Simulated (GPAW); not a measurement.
# ErB2 in GPAW: tuning MPI ranks

The system is ErB2.

```
Er B
1.0
     3.28000    0.00000    0.00000
    -1.64000    2.84056    0.00000
     0.00000    0.00000    3.79000
Er B
1 2
Direct
  0.00000 0.00000 0.00000
  0.66667 0.33333 0.50000
  0.33333 0.66667 0.50000
```

* Program: GPAW 26.7.0
* Task: tuning run
* Functional: LDA
* Potentials or basis: the program's PAW data sets (release 1.2.1) made for this functional
* Cutoff: 800 eV
* Basis: pw
* k mesh: 9 × 9 × 7
* Occupations: fermi-dirac, width 0.05 eV
* Spin: collinear spin, ferromagnetic start
* Starting moments: [3.0, 0.0, 0.0] μB

These are the settings of the first run; the series varies MPI ranks, with any setting tied to it.

Hardware: Arm Neoverse N1.

| MPI ranks | energy less the last converged row (meV/atom) | SCF cycles | wall time (s) |
| --- | --- | --- | --- |
| 1 | 0.00 | 17 | 250 |
| 2 | 0.00 | 17 | 130 |
| 4 | 0.00 | 17 | 73 |
| 8 | 0.00 | 17 | 43 |
| 16 | 0.00 | 17 | 28 |
| 24 | 0.00 | 17 | 23 |
| 32 | 0.00 | 17 | 20 |
| 48 | 0.00 | 17 | 19 |

Fastest here: 48 (19 s), level within noise with 32; slowest of those that converged: 1 (250 s). These are single runs, one after another on one machine, so differences under about a fifth mean little.

Caveat: one-centre terms of the f shell are cut off; the magnetic or orbital state may not be the lowest. The state reached can hang on the start; a lower one may exist.
